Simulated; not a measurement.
Runs of the program on AgI (Iodargyrite). Symmetry: P6_3mc, No. 186, hexagonal system. Conventional cell: a = 4.590 Å, b = 4.590 Å, c = 7.520 Å, α = 90.00°, β = 90.00°, γ = 120.00°. I (site symmetry 3m) is surrounded by 4 Ag at 2.78 to 2.82 Å. Ag (site symmetry 3m) is surrounded by 4 I at 2.78 to 2.82 Å.

```tsv
level	gap on the mesh (eV)	pressure (GPa)	largest force (eV/Å)
PBEsol	1.24	(b)	0.08
LDA	1.09	(a)	0.08
PBE	1.38	1.8	0.08
r2SCAN	1.88	(c)	0.08
```

Alike in all rows: task band structure; potentials or basis all-electron LAPW, scalar-relativistic; no spin polarisation; cell as given; k mesh 7 × 7 × 4; cutoff (eV) 236; smearing fermi-dirac 0.05 eV; basis error allowed 0.002 eV/atom.

Problem. Estimate the missing entries.

Solution. (a) -2.4; (b) -0.7; (c) 1.2.

Caveats: spin-orbit coupling is left out, which moves the levels of the heavy elements.

A k mesh can miss the band edges, and the runs leave out spin-orbit coupling on Ag, I.

Wall times with 4 atoms in the input: LDA band structure, 46 s; PBEsol band structure, 48 s; PBE band structure, 48 s; r2SCAN band structure, 49 s. They ran on 2 threads of Arm Neoverse V2. This isn't a like-for-like benchmark. The hosts were shared, and the program was a development build.
